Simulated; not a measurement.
¹¹B NMR of the central transition in KB₅H₈O₁₂

Cell: a Materials Project structure (computed, not necessarily an observed phase).

Space group Aea2 (No. 41); a = 10.8018, b = 10.9092, c = 10.1125 Å.

```csv
site,Wyckoff,site symmetry,x,y,z
K,4a,..2,0.5000,0.0000,0.5796
B3,4a,..2,0.5000,0.0000,0.9132
B5,8b,1,0.6997,0.0913,0.8340
B9,8b,1,0.7078,0.4315,0.4981
H13,8b,1,0.4735,0.1249,0.1481
H17,8b,1,0.4344,0.1379,0.2978
H21,8b,1,0.6460,0.1662,0.2590
H25,8b,1,0.7507,0.2968,0.6328
O29,8b,1,0.5748,0.0803,0.8283
O33,8b,1,0.5818,0.4243,0.5006
O37,8b,1,0.7704,0.0158,0.9181
O41,8b,1,0.7607,0.1735,0.7544
O45,8b,1,0.7852,0.3606,0.5737
O49,8b,1,0.5000,0.1576,0.2357
```

One atom of each set is listed; the run and its k-mesh use a cell of 52 atoms with edges of 10.80, 7.44, 7.44 Å.

All values are calculated (DFT, r2SCAN, plane waves and PAW, scalar-relativistic, 500 eV cutoff, Γ-centred 2×3×3 k-points, Fermi–Dirac smearing 0.02 eV), not measured.

¹¹B has I = 3/2 and Q = 40.59 mb (Pyykkö 2018); at 23.5 T its Larmor frequency is ν₀ = 321.1 MHz. Only the quadrupole interaction is simulated: positions count from each site's isotropic chemical shift, and J coupling is left out, as are shift anisotropy and dipolar coupling, which fast spinning averages.

(1) What does the ¹¹B spectrum (fast magic-angle spinning) show for each site?

## Answers

(1) 

```csv
site,first shell,C_Q (MHz),η,P_Q (MHz),δ_QIS (ppm),breadth (kHz)
B3,4 O at 1.47–1.50 Å,-0.421,0.29,0.427,-0.0442,0.0325
B5,3 O at 1.36–1.41 Å,2.44,0.37,2.49,-1.51,1.12
B9,3 O at 1.36–1.40 Å,2.44,0.18,2.45,-1.46,1.05
```

δ_QIS = −(ν_Q²/30ν₀²)[I(I+1) − 3/4](1 + η²/3) × 10⁶ ppm with ν_Q = 3|C_Q|/[2I(2I−1)]; it falls as 1/B₀² in ppm, and the breadth as 1/B₀ in kHz.

At B5 and B9 V_zz stands upright on the plane through its three neighbours (within 1°) in each case.

The largest force is 0.6 eV/Å, so the atoms aren't at the calculated equilibrium and relaxing them would move these values.

Hardware: 1 thread of Intel Xeon 6975P-C (Granite Rapids) (x86_64; 24 cores open to the job, memory cap 2.5 GiB, no GPU), a shared host with a load of 0.6 a core. Wall time 1.9 min, CPU time 1.8 min, peak memory 2.1 GiB.
